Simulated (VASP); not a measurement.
**Li2FeS2: changing the starting magnetic order**

Space group P-3m1 (No. 164). a = 3.806 Å, b = 3.806 Å, c = 6.085 Å, α = 90.00°, β = 90.00°, γ = 120.00°
| atom | site | symmetry | x | y | z |
| --- | --- | --- | --- | --- | --- |
| Fe | 1a | -3m. | 0.0000 | 0.0000 | 0.0000 |
| S | 2d | 3m. | 0.6667 | 0.3333 | 0.2241 |
| Li | 2d | 3m. | 0.6667 | 0.3333 | 0.6408 |

The cell is a database's computed one, not the measured one.

Kept alike: task single point; functional LDA; k mesh 6 × 6 × 4; occupations fermi-dirac, width 0.05 eV; hubbard terms Fe d U = 3 eV. Program: VASP, LDA PAW files Fe, Li_sv, S, 520 eV. The mesh is that of the run's cell of 5 atoms. No spin-orbit coupling.

```csv
starting magnetic order,band gap (eV)
antiferromagnetic,0.05 or less
ferrimagnetic,0.05 or less
ferromagnetic,0.05 or less
non-magnetic,1.673
random collinear,0.05 or less
```

A missing gap at this level doesn't show that the real crystal is a metal. Moments of the cell are magnitudes, and a label names the start alone. The runs hold the magnetic state that their start led to, which needn't be the lowest. The row without spin has no moments by construction. A gap read on the mesh alone can miss an edge between its points. U enters in Dudarev's form.

The band gap runs from 0.05 or less (antiferromagnetic; ferrimagnetic; ferromagnetic; random collinear) to 1.673 eV (non-magnetic).

Timing: 5 timed runs behind this (LDA+U single point; inputs of 5 atoms) took 43 s to 1.8 min of wall time each (median 1.7 min), on one MPI rank of Intel Xeon Platinum 8259CL (Skylake/Cascade Lake). Launch command: `mpirun -np 1 vasp_std > vasp.out`. The hosts were shared with other jobs, which can slow a run.
